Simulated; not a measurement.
**ZrRh: equation of state**

The task here is to estimate one member of a computed series from the others.

Computed with an electronic-structure code (DFT PBEsol, scalar-relativistic, unless a step's input says otherwise).

## The system as given

The structure is cubic, space group Pm-3m (No. 221). The conventional cell has a = 3.295 Å, b = 3.295 Å, c = 3.295 Å, α = 90.00°, β = 90.00°, γ = 90.00°. Zr (site symmetry m-3m) has 8 Rh at 2.85 Å as nearest neighbours. Rh (site symmetry m-3m) is surrounded by 8 Zr at 2.85 Å.

As a file:

```cif
data_structure
_symmetry_space_group_name_H-M 'P 1'
_symmetry_Int_Tables_number 1
_cell_length_a 3.2950
_cell_length_b 3.2950
_cell_length_c 3.2950
_cell_angle_alpha 90.000
_cell_angle_beta 90.000
_cell_angle_gamma 90.000
_cell_volume 35.77
loop_
_atom_site_label
_atom_site_type_symbol
_atom_site_fract_x
_atom_site_fract_y
_atom_site_fract_z
_atom_site_occupancy
Zr1 Zr 0.50000 0.50000 0.50000 1
Rh1 Rh 0.00000 0.00000 0.00000 1
```

Atoms are numbered in the order of the input: Zr1, Rh2.

Set-up of the first run:

File input.yaml:

```yaml
crystal:
  lattice:
    - [3.250467514, 0.0, 0.0]
    - [0.0, 3.250467514, 0.0]
    - [0.0, 0.0, 3.250467514]
  atoms:
    - { symbol: Zr, position: [0.5, 0.5, 0.5] }
    - { symbol: Rh, position: [0.0, 0.0, 0.0] }
kpoints:
  mp_grid: { grid: [11, 11, 11] }
  band_path:
    path:
      - [0.0, 0.0, 0.0]
      - [0.0, 0.5, 0.0]
      - [0.5, 0.5, 0.0]
      - [0.0, 0.0, 0.0]
      - [0.5, 0.5, 0.5]
      - [0.0, 0.5, 0.0]
      - [0.5, 0.5, 0.5]
      - [0.5, 0.5, 0.0]
    npoints: 5
scf:
  occupations: { method: fermi_dirac, width: 0.05 }
hamiltonian:
  xc: pbesol
  pseudopotentials: { kind: all_electron, lapw: { basis_error: 0.001 } }
output:
  forces: true
  stress: true
  eigenvalues: true
```

Command:

```
> dft run input.yaml --threads 1 --pin off --max-ram 3072MiB --backend cpu --events-out ev --progress --plain --runs-dir out
```

Steps of the session up to this table: Volume × 0.96, LAPW; Volume × 0.96, PAW; Volume × 0.96, crystal datasets; Volume × 0.99, LAPW; Volume × 0.99, PAW; Volume × 0.99, crystal datasets; Volume × 1.02, LAPW; Volume × 1.02, PAW; Volume × 1.02, crystal datasets; Volume × 1.06, LAPW; Volume × 1.06, PAW; Volume × 1.06, crystal datasets.

One table of the session follows, with a row left open; its other results are not shown here.

It belongs to the step «Fits». 

| method | volume (Å³/atom) | pressure (GPa) |
| --- | --- | --- |
| LAPW | 17.171 | 0.72 |
| LAPW | 17.708 | -4.53 |
| LAPW | 18.245 | -9.02 |
| LAPW | 18.960 | -13.98 |
| PAW | 17.171 | 0.72 |
| PAW | 17.708 | ? |
| PAW | 18.245 | -9.02 |
| PAW | 18.960 | -13.98 |
| crystal datasets | 17.171 | 0.72 |
| crystal datasets | 17.708 | -4.53 |
| crystal datasets | 18.245 | -9.01 |
| crystal datasets | 18.960 | -13.97 |

Estimate the missing values for PAW, 17.708.

**Answer.** pressure (GPa): -4.54. In the column «pressure (GPa)» it lies between crystal datasets, 18.245 (-9.01) and LAPW, 17.708 (-4.53).

Caveats from the session: Warnings in the runs' records: gradients without spin orbit, crystal datasets made.

Cost: 12 timed runs behind this (inputs of 2 atoms) took 3.9 to 24 s of wall time each (median 8.9 s), on one thread of Arm Neoverse V1. The hosts were shared with other jobs. The program was a development build.
